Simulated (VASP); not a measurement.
Wanted: the native input for a VASP 6.6.1 run.

- Task: single point
- Functional: r2SCAN
- Potentials or basis: VASP PAW PBE potentials, release 64 (Rb_sv, Au)
- Cutoff: 520 eV
- k mesh: 7 × 7 × 7
- Occupations: fermi-dirac, width 0.01 eV
- Spin: no spin polarisation
- Dipole correction: no
- Further INCAR settings: ALGO = Normal; EDIFF = 1e-06; NBANDS = 17

RbAu:

```
Rb Au
1.0
     4.04912    0.00000    0.00000
     0.00000    4.04912    0.00000
     0.00000    0.00000    4.04912
Rb Au
1 1
Direct
  0.50000 0.50000 0.50000
  0.00000 0.00000 0.00000
```

The cell comes from a database or a generator and needn't be the stable form of this composition.

The cell isn't the ideal one: volume scaled by 0.96.

These files were run (other wordings do the same):

POSCAR

```
RbAu
1.0
    4.0491192200      0.0000000000      0.0000000000
    0.0000000000      4.0491192200      0.0000000000
    0.0000000000      0.0000000000      4.0491192200
Rb Au
1 1
Direct
    0.5000000000      0.5000000000      0.5000000000
    0.0000000000      0.0000000000      0.0000000000
```

INCAR.step1

```
SYSTEM = RbAu
PREC = Accurate ; ENCUT = 520
ISMEAR = -1 ; SIGMA = 0.01
LREAL = .False. ; LASPH = .True.
NELM = 100 ; NBANDS = 17
GGA = PE ; ALGO = Normal
EDIFF = 1E-4 ; LWAVE = .True.
LCHARG = .False.
```

INCAR.step2

```
SYSTEM = RbAu
PREC = Accurate ; ENCUT = 520
EDIFF = 1E-6 ; ISMEAR = -1
SIGMA = 0.01 ; LREAL = .False.
LASPH = .True. ; NELM = 100
ALGO = Normal ; ISIF = 2
LWAVE = .False. ; LCHARG = .False.
METAGGA = R2SCAN ; LMIXTAU = .True.
NBANDS = 17 ; ISTART = 1
```

KPOINTS

```
regular mesh
0
Gamma
  7 7 7
  0 0 0
```

Potentials or basis: VASP PAW PBE potentials, release 64 (Rb_sv, Au).

Command:

```console
$ cat potpaw_PBE.64/Rb_sv/POTCAR potpaw_PBE.64/Au/POTCAR > POTCAR
$ cp INCAR.step1 INCAR
$ mpirun -np 1 vasp_std > vasp.out
$ cp INCAR.step2 INCAR
$ mpirun -np 1 vasp_std > vasp.out
```

Results of the run:

* Pressure: 0.6 GPa
* Band gap on the k mesh: 1.35 eV, indirect (least direct gap 2.56 eV)

Caveat: the PAW data sets were made with another functional, which shifts forces and pressure a little; spin-orbit coupling is left out, which moves the levels of the heavy elements; an odd mesh through Γ misses points on the zone boundary, where band edges often lie.

It took 48 s on 1 thread of AMD EPYC 9R45 96-Core Processor (Zen 5) (shared host), peak memory 0.15 GiB.
